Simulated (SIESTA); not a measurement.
## Te2Pd (Merenskyite) under changes of volume

One of the cells (24.111 Å³/atom); the others are scaled copies at fixed shape and fractional positions:

```
Te Pd
1.0
     4.03650    0.00000    0.00000
    -2.01825    3.49571    0.00000
     0.00000    0.00000    5.12620
Te Pd
2 1
Direct
  0.66667 0.33333 0.75000
  0.33333 0.66667 0.25000
  0.00000 0.00000 0.00000
```

- Program: SIESTA 5.4.2
- Functional: LDA
- Potentials or basis: PseudoDojo 0.4 standard (LDA files)
- Basis: DZP (energy shift 0.003 Ry; two zetas on semicore shells)
- Grid cutoff: 800 Ry
- Energy shift: 0.003 Ry
- k mesh: 8 × 8 × 5
- Occupations: fermi-dirac, width 0.05 eV
- Spin: no spin polarisation

| volume (Å³/atom) | energy over the lowest point (meV/atom) | pressure (GPa) | largest force (eV/Å) |
| --- | --- | --- | --- |
| 22.664 | 66.22 | 10.9 | 1.757 |
| 23.147 | ? | ? | ? |
| 23.629 | 18.25 | 5.3 | 1.232 |
| 24.111 | 5.83 | 3.0 | 1.003 |
| 24.593 | 0.00 | 0.9 | 0.792 |
| 25.075 | 0.14 | -1.0 | 0.599 |
| 25.558 | 5.54 | -2.6 | 0.423 |

Problem. What does the run at 23.147 Å³/atom give?

Solution. Energy over the lowest point 38.07 meV/atom; pressure 7.9 GPa; largest force 1.482 eV/Å.

Worked out: A Birch-Murnaghan fit of order 3 (a polynomial in V^(-2/3)) to the other rows has its minimum at 24.82 Å³/atom with B0 = V·E''(V) = 96 GPa and B' = 4.7 at fixed shape and positions, which overstates the stiffness. It gives 38.06 meV/atom at 23.147 Å³/atom, against the run's 38.07, and -dE/dV = 7.9 GPa, against 7.9.

Energies are extrapolated to zero smearing.

Caveats: the cell's inner coordinates are idealised or old, which leaves forces on the atoms; the basis of atomic orbitals isn't converged, which shifts pressures, moduli and gaps.

Timing: 7 timed runs behind this (LDA single point; inputs of 3 atoms) took 2.9 to 3.2 min of wall time each (median 3 min), on one thread of Intel Xeon at 2.5 GHz (Skylake/Cascade Lake). Launch command of the longest: `siesta < Te2Pd.fdf > Te2Pd.out 2>&1`. The hosts were shared with other jobs, which can slow a run.
